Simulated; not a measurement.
VSe2:

```
Se V
1.0
     3.35500    0.00000    0.00000
    -1.67750    2.90552    0.00000
     0.00000    0.00000    6.13400
Se V
2 1
Direct
  0.66667 0.33333 0.75000
  0.33333 0.66667 0.25000
  0.00000 0.00000 0.00000
```

Program: an electronic-structure code. Alike in all runs: task density of states; potentials or basis all-electron LAPW, scalar-relativistic; spin collinear, ferromagnetic start; cell as given; k mesh 9 × 9 × 5; cutoff (eV) 270; smearing fermi-dirac 0.05 eV; basis error allowed 0.002 eV/atom.

Task: Order these runs on this cell by their pressure, lowest first.
A. level PBEsol+U; U V d U = 6 eV
B. level PBEsol
C. level PBEsol+U; U V d U = 8 eV

Result: B (-1.6 GPa), A (10.5 GPa), C (15.4 GPa).

Caveats: this functional lacks dispersion, which binds the layers, so the pressure and a relaxed spacing across them are unreliable; the density of states is complete only up to the lowest level of the last band computed; the magnetic state may not be the lowest (some runs); U is the effective U less J, on atomic orbitals that reach past the spheres (some runs); forces of over 1 eV/Å show positions far from the minimum, so gaps and moduli don't describe the material at rest (some runs).

Cost: 3 timed runs behind this (inputs of 3 atoms) needed 17 s to 1.9 min of wall time each, on 4 threads of Arm Neoverse V2. Launch command: `dft run input.yaml --threads 4 --pin off --max-ram 12288MiB --backend cpu --events-out ev --progress --plain --runs-dir out`. The hosts were shared, and the program was a development build.
